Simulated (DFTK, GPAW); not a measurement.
Given: the input of a run of GPAW 26.7.0 (ASE script) on Na2S. Atoms were shifted at random by some hundredths of an Å from the given cell, which wasn't relaxed again for these runs. 

Contents of run.py:

```python
from ase import Atoms
from ase.dft.bandgap import bandgap
from ase.io import write
from ase.units import GPa
from gpaw import GPAW, PW, setup_paths

setup_paths.insert(0, '.')

atoms = Atoms(['S', 'Na', 'Na'],
              cell=[[0.0, 3.2735, 3.2735],
                    [3.2735, 0.0, 3.2735],
                    [3.2735, 3.2735, 0.0]],
              scaled_positions=[[0.002451, -0.004176, -0.000457],
                                [0.742865, 0.746761, 0.758816],
                                [0.263686, 0.242064, 0.242393]],
              pbc=True)

calc = GPAW(mode=PW(800),
            xc='PBEsol',
            kpts={'size': (7, 7, 7), 'gamma': True},
            occupations={'name': 'fermi-dirac', 'width': 0.05},
            nbands=20,
            convergence={'density': 1e-05, 'energy': 1e-05},
            maxiter=150,
            txt='gpaw.txt')
atoms.calc = calc
energy = atoms.get_potential_energy()
forces = atoms.get_forces()
stress = atoms.get_stress()
calc.write('gs.gpw')
write('result.traj', atoms)
print(f'Energy: {energy:.6f} eV')
print('Forces (eV/A):')
print(forces.round(4))
print('Stress (GPa):', (stress / GPa).round(3))
print('Fermi level:', round(calc.get_fermi_level(), 4), 'eV')
print(f'Gap: {bandgap(calc)[0]:.4f} eV, direct: {bandgap(calc, direct=True)[0]:.4f} eV')
```

Potentials or basis: PAW data sets generated in the run's folder for this functional, pw.

The run is started by

```console
$ gpaw-setup -f PBEsol Na S
$ OMP_NUM_THREADS=1 python run.py
```

Problem. What does the same run look like in DFTK 0.8.2? Potentials or basis there: PseudoDojo SR PBEsol 0.4.1 standard (PBEsol), cutoff 1197 eV.

Solution. As run (cutoffs and basis follow the program's own potentials, and thresholds, step limits or extra output files can differ):

run.jl

```julia
using DFTK
using PseudoPotentialData
using Unitful, UnitfulAtomic
using LinearAlgebra, Printf
include("save.jl")
disable_threading()

# lattice vectors are the columns
lattice = austrip(1u"Å") * [           0.0         3.2735         3.2735;
                   3.2735            0.0         3.2735;
                   3.2735         3.2735            0.0]
symbols   = [:S, :Na, :Na]
positions = [[0.002451, -0.004176, -0.000457],
             [0.742865, 0.746761, 0.758816],
             [0.263686, 0.242064, 0.242393]]
pseudopotentials = PseudoFamily("dojo.nc.sr.pbesol.v0_4_1.standard.upf")
elements = Dict(s => ElementPsp(s, pseudopotentials) for s in unique(symbols))
atoms    = [elements[s] for s in symbols]

build_model(lattice, positions; symmetries=true) =
    model_DFT(lattice, atoms, positions;
              functionals=PBEsol(),
              temperature=austrip(0.05u"eV"),
              smearing=Smearing.FermiDirac(),
              symmetries)
Ecut  = 44.0  # hartree
kgrid = [7, 7, 7]
tol   = 1e-6
to_GPa = ustrip(uconvert(u"GPa", 1u"hartree/bohr^3"))

model = build_model(lattice, positions)
basis = PlaneWaveBasis(model; Ecut, kgrid)
display(basis)
scfres = self_consistent_field(basis;
                               tol,
                               nbandsalg=AdaptiveBands(model; n_bands_converge=17))
display(scfres.energies)
@printf "Fermi level: %.6f eV\n" ustrip(auconvert(u"eV", something(scfres.εF, NaN)))
forces = compute_forces_cart(scfres)
println("Forces (eV/Å)")
for (s, f) in zip(symbols, forces)
    @printf "%-3s %12.6f %12.6f %12.6f\n" s ustrip.(auconvert.(u"eV/Å", f))...
end
stress = compute_stresses_cart(scfres)
println("Stress (GPa)")
display(round.(stress * to_GPa; digits=4))
println("Levels at the first k-point (eV): ", round.(ustrip.(auconvert.(u"eV", scfres.eigenvalues[1][1:scfres.n_bands_converge])); digits=4))
save_scf!(scfres; forces, stress)
```

Potentials or basis: dojo.nc.sr.pbesol.v0_4_1.standard.upf (PBEsol).

Command:

```bash
$ julia --threads=1 run.jl  # save.jl only writes the numbers to a file and isn't shown; printed stress counts tension as positive
```

Both were run:

|  | GPAW | DFTK |
| --- | --- | --- |
| Pressure | -0.5 GPa | -0.5 GPa |
| Largest force | 0.132 eV/Å | 0.130 eV/Å |

The potentials hold 20 and 24 valence electrons a cell.

Pressure is positive in compression.

Wall-clock times with 3 atoms in the input: PBEsol single point in GPAW, 4.6 min on one thread of Arm Neoverse N1. The hosts were shared, so the times are rough.
